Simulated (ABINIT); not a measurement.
The system is TlBr.

```xyz
2
Lattice="3.9800 0.0000 0.0000 0.0000 3.9800 0.0000 0.0000 0.0000 3.9800" Properties=species:S:1:pos:R:3 pbc="T T T"
Tl    0.0000    0.0000    0.0000
Br    1.9900    1.9900    1.9900
```

Program: ABINIT 10.8.3 (patched build). Alike in all runs: no spin polarisation; cell as given; smearing fermi-dirac 0.05 eV.

Order these runs on this cell by their band gap on the k mesh, lowest first.
A. level r2SCAN; potentials or basis JTH PAW PBE v2.0; k mesh 6 × 6 × 6; cutoff (eV) 707; fine-grid cutoff 1306.15 eV; mesh quality not flagged
B. level LDA; potentials or basis JTH PAW LDA v2.0; k mesh 3 × 3 × 3; cutoff (eV) 463; fine-grid cutoff 925.187 eV; mesh quality coarse
C. level LDA; potentials or basis JTH PAW LDA v2.0; k mesh 7 × 7 × 7; cutoff (eV) 463; fine-grid cutoff 925.187 eV; mesh quality not flagged

C (2.13 eV), A (2.31 eV), B (3.50 eV).

Caveats: some runs use coarse meshes; spin-orbit coupling is left out, which as a rule narrows the gap of such compounds by several tenths of an eV; an odd mesh through Γ misses points on the zone boundary, where band edges often lie (some runs).

A k mesh can miss the band edges, odd and even meshes differently.

Runs at the PBE level aren't shown here.

Wall times with 2 atoms in the input: LDA single point, 3.8 s; LDA band structure, 35 s; r2SCAN single point, 88 s. They ran on one thread of Arm Neoverse V1. Launch command: `abinit run.abi > log 2>&1`. The times give a sense of scale, and aren't a controlled comparison. The hosts were shared with other jobs.
